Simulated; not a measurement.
Crystal: RbBr.

```
CELL_PARAMETERS angstrom
0.00000 3.42700 3.42700
3.42700 0.00000 3.42700
3.42700 3.42700 0.00000
ATOMIC_POSITIONS crystal
Rb 0.00000 0.00000 0.00000
Br 0.50000 0.50000 0.50000
```

Base run:

| Item | Value |
| --- | --- |
| Program | unnamed code |
| Functional | LDA |
| Potentials or basis | all-electron LAPW, scalar-relativistic |
| Cutoff | 119 eV (chosen from the basis error) |
| Basis error allowed | 0.001 eV/atom |
| k mesh | 7 × 7 × 7 |
| Occupations | fermi-dirac, width 0.05 eV |
| Spin | no spin polarisation |

Its results: band gap on the k mesh 3.95 eV, direct; pressure -1.2 GPa.

Q: The run is repeated on the same cell with these changes: functional from LDA to r2SCAN. What comes out?

A: Band gap on the k mesh 4.97 eV, direct; pressure 0.5 GPa.

r2SCAN gives the wider gap, since meta-GGAs in the generalised Kohn-Sham scheme recover part of the derivative discontinuity.

Wall time of the runs with 2 atoms in the input: LDA band structure, 6.9 s; r2SCAN band structure, 9.8 s. They ran on one thread of Arm Neoverse V1. Each time covers all that its run computed. The hosts were shared with other jobs. The program was a development build.
